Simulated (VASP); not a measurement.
**NbPd3: single point with PBE**

The system is NbPd3.

```
Nb Pd
1.0
     0.00000    3.93193    0.00000
     3.93193    0.00000    0.00000
     1.96596    1.96596   -4.03837
Nb Pd
1 3
Direct
  0.00000 0.00000 0.00000
  0.75000 0.25000 0.50000
  0.25000 0.75000 0.50000
  0.50000 0.50000 0.00000
```

```yaml
Program: VASP 6.6.1
Task: single point
Functional: PBE
Potentials_or_basis: VASP PAW PBE potentials, release 64 (Nb_sv, Pd)
Cutoff: 520 eV
k_mesh: 8 × 8 × 8
Occupations: fermi-dirac, width 0.1 eV
Spin: no spin polarisation
```

- Pressure: -0.3 GPa
- Band gap on the k mesh: none (metal or under the smearing width)

Levels at points of the mesh, in eV from the Fermi level:
| k point | band 19 | band 20 | band 21 | band 22 | band 23 | band 24 |
| --- | --- | --- | --- | --- | --- | --- |
| (0.00, 0.00, 0.00) | -1.43 | -0.38 | 0.63 | 1.04 | 1.26 | 1.26 |
| (0.50, 0.00, 0.00) | -2.06 | -1.15 | -1.02 | -0.49 | -0.08 | 0.97 |
| (0.50, 0.50, 0.00) | -1.69 | -1.08 | 0.55 | 0.65 | 0.79 | 1.18 |
| (0.00, 0.00, 0.50) | -1.32 | -1.06 | -0.38 | 1.47 | 1.82 | 1.98 |

It took 78 s on 1 thread of Intel(R) Xeon(R) 6975P-C (Granite Rapids), with other jobs on the host, peak memory 0.24 GiB.
